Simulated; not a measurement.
GePd: start and end of a relaxation

The cell of GePd is invented: random cell by space group and Wyckoff sites (P6mm, No. 183). Lengths were set from tabulated atomic sizes, so they are only a guess.

POSCAR.start

```
Ge Pd
1.0
     3.33899    0.00000    0.00000
    -1.66950    2.89165    0.00000
     0.00000    0.00000    4.17902
Ge Pd
1 1
Direct
  0.00000 0.00000 0.99731
  0.00000 0.00000 0.45638
```

Theory: DFT PBE, scalar-relativistic, plane waves, PAW. Cutoff 420 eV, Gaussian smearing, Γ-centred meshes. Cell and atoms relax first on a coarse mesh and then on a finer one. In between, the cell is made exact in the group found at 0.06 Å. In metals the finer mesh still leaves noise of several meV/atom or more. The steps can't lower the symmetry of their start. No spin polarisation in the relaxation; trial moments died out in a coarse test.

POSCAR.end

```
Ge Pd
1.0
     2.88215    0.00000    0.00000
    -1.44107    2.49601    0.00000
     0.00000    0.00000    4.91176
Ge Pd
1 1
Direct
  0.00000 0.00000 0.50000
  0.00000 0.00000 0.00000
```

The symmetry goes from P6mm (No. 183) to P6/mmm (No. 191). The volume per atom shrinks by 12.4 %, from 20.2 to 17.7 Å³. The shortest distance goes from 1.92 Å (Ge–Pd) to 2.46 Å (Ge–Pd). The energy falls by about 1.3 eV/atom (the start's value is from the coarse mesh). The end is written in a standard setting, so origin, axes and order of atoms can differ from the start's.

```
Volume per atom                             : 17.67 Å³
Density                                     : 8.41 g/cm³
Energy over the elements                    : −0.02 eV/atom
Gap on the 24×24×12 mesh of the 2-atom cell : 0 eV (a metal)
```

Formation energies are uncorrected and refer to the elements' standard structures at the same level. The formation energy is too near zero to say whether this cell lies below the elements.

The last run used Gaussian smearing of 0.10 eV. For metals, differences of a few meV/atom aren't resolved. A structure relaxed within its symmetry needn't be a true minimum. In all, the 3 runs took 2.1 min on 1 thread of Intel(R) Xeon(R) Platinum 8259CL CPU @ 2.50GHz (Skylake/Cascade Lake) (shared host). Another cell of GePd relaxed alike, in Pnma (a cell as deposited in COD), lies 0.44 eV/atom lower, so this cell isn't the stable form at this level.
